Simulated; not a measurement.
**Telling polymorphs of Ca₃P₂O₈ apart by 17O**

Level of theory: DFT, PBE, plane waves and PAW, scalar-relativistic, 420 eV cutoff. Q(17O) = -25.58 mb, I = 5/2. The cells come from the COD and the Materials Project (computed, not necessarily observed phases), with the atoms as given or relaxed (PBE, cell held). Calculated pressures reach 3 GPa in size in them. Spin–orbit coupling is left out.

(1) Rank the structures by their largest 17O |C_Q|, smallest first.
A. R-3m, 13 atoms in the cell run; O sites: (1) 1 P at 1.53 Å, 1 Ca at 2.23 Å, angle 180°; also 3 Ca at 3.04 Å. (2) 1 P at 1.56 Å; also 4 Ca at 2.43–2.69 Å.
B. C2, 13 atoms in the cell run; O sites: (1) 1 P at 1.55 Å, 2 Ca at 2.28–2.29 Å. (2) 1 P at 1.56 Å; also 2 Ca at 2.35–2.37 Å. (3) 1 P at 1.52 Å, 1 Ca at 2.28 Å, angle 143°; also 2 Ca at 3.01–3.23 Å. (4) 1 P at 1.59 Å; also 4 Ca at 2.43–2.84 Å.

Results:

(1) A (5.17 MHz), B (6.00 MHz).

Run times: of two timed runs behind this (inputs of 13 atoms), the shorter took 23 s of wall time and the longer 43 s, on one thread of Arm Neoverse V2 or Intel Xeon Platinum 8488C (Sapphire Rapids). The hosts were shared, and the program was a development build.
